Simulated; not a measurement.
RbBH₄ (F-43m) from a database structure was relaxed with 4 functionals, cell and atoms free, the symmetry of the start kept (meshes: PBE 6×6×6, r2SCAN 6×6×6, PBEsol 6×6×6, LDA 6×6×6). (Simulation; spin polarisation is off.)

The LDA result:
```
Rb B H
1.0
     0.00000    3.33459    3.33459
     3.33459    0.00000    3.33459
     3.33459    3.33459    0.00000
Rb B H
1 1 4
Cartesian
  0.0000 0.0000 0.0000
  3.3346 3.3346 3.3346
  4.0454 4.0454 4.0454
  4.0454 2.6238 2.6238
  2.6238 2.6238 4.0454
  2.6238 4.0454 2.6238
```

Space group F-43m (No. 216), cubic; conventional cell a = 6.669 Å, 12.36 Å³ an atom. Rb has 12 H at 2.81 Å and 6 B at 3.33 Å; B has 4 H at 1.23 Å and 6 Rb at 3.33 Å; H has 1 B at 1.23 Å and 3 Rb at 2.81 Å.

**Question.** Order the functionals by the relaxed volume, smallest first.
A. PBE
B. r2SCAN
C. LDA
D. PBEsol

**Answer.** C (12.36 Å³/atom), D (13.41 Å³/atom), B (13.88 Å³/atom), A (14.50 Å³/atom).

**Question.** What lattice does PBEsol give?

**Answer.** a = 6.853 Å; the volume differs by +8.5 % from LDA's. Around Rb lie 12 H at 2.89 Å and 6 B at 3.43 Å; around B lie 4 H at 1.23 Å and 6 Rb at 3.43 Å; around H lie 1 B at 1.23 Å and 3 Rb at 2.89 Å.

**Question.** How does the cell change with r2SCAN?

**Answer.** a = 6.933 Å; the volume differs by +12.3 % from LDA's. Rb is surrounded by 12 H at 2.93 Å and 6 B at 3.47 Å; B is surrounded by 4 H at 1.22 Å and 6 Rb at 3.47 Å; H is surrounded by 1 B at 1.22 Å and 3 Rb at 2.93 Å.

**Question.** Held at the r2SCAN cell, what mean stress do LDA and PBE find, and does its sign point to their own minimum?

**Answer.** Yes. LDA -1.06 GPa, and its relaxed volume is -11.0 % from r2SCAN's; PBE +0.87 GPa, and its relaxed volume is +4.5 % from r2SCAN's. Compression counts positive, so a positive stress asks for a larger cell.

Wall time of the runs with 6 atoms in the input: LDA single point, 0.78 s; PBE band structure, 1.4 s; PBEsol relaxation, 2 s; PBE relaxation, 2.9 s; LDA relaxation, 3.5 s; r2SCAN relaxation, 4.6 s. They ran on 4 threads of Arm Neoverse V2. Launch command: `dft run input.yaml --threads 4 --pin off --max-ram 5529MiB --backend cpu --events-out ev --progress --plain --runs-dir out`. This isn't a like-for-like benchmark. The hosts were shared with other jobs. The program was a development build.
